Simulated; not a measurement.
## Te on an As site in GaAs

All numbers below come from DFT LDA, scalar-relativistic, plane waves, PAW. Run with 420 eV cutoff, 3×3×3 k-mesh, Gaussian smearing of 0.02 eV, collinear spin in charge 0 alone.

Host crystal, relaxed:

```
CELL_PARAMETERS angstrom
0.00000 2.80169 2.80169
2.80169 0.00000 2.80169
2.80169 2.80169 0.00000
ATOMIC_POSITIONS crystal
Ga 0.00000 0.00000 0.00000
As 0.75000 0.75000 0.75000
```

Supercell of 32 atoms, rows in host cell vectors: 1 -3 1; -3 1 1; 1 1 -3. Atoms relax at the host's cell from a start displaced at random by 0.06 Å near the defect, so other minima may exist. The cell is small, so energies carry finite-size errors of tenths of an eV. The host's Kohn–Sham gap is 0.49 eV. Charged cells are corrected for image charges with the computed static dielectric tensor (mean 15.8) and aligned with the host's potential at far atoms (alignment terms reach 0.17 eV; the program doubts the alignment in some charges, where it is up to 0.17 eV). No band-filling term is added, and the Fermi level counts from the host's valence band top.

Spin-orbit coupling is left out, which matters for the bands and energies of heavy elements. Starting moments were lost in some runs.

Defect: Te on an As site at (0.750, 0.750, 0.750) of the host cell.

(1) Does the neutral defect carry a moment, and how do its surroundings relax?

(2) Charges +1, 0 were computed. Which is stable where in the gap?

Answers

(1) It adds no moment. The nearest neighbours before are 4 Ga at 2.43 Å; after relaxation the atoms near the site are 4 Ga at 2.64 Å; the largest move is 0.22 Å.

(2) Among the charges computed the stable one is +1 at the valence band top and stays so across the gap. In charge 0 the extra carrier would gain by moving to a band edge of the host, so it isn't bound in the gap. In charge 0 the cell has partly filled bands: a level of the defect may be part filled, the carrier may sit in the host's bands, or levels may cross between the k points, so transitions that involve it are doubtful. Levels between neighbouring charges: (+1/0) 1.00 eV.

Cost: 3 runs of about 2.2 core-hours in all, on Intel Xeon Processor @ 2.70GHz (shared hosts).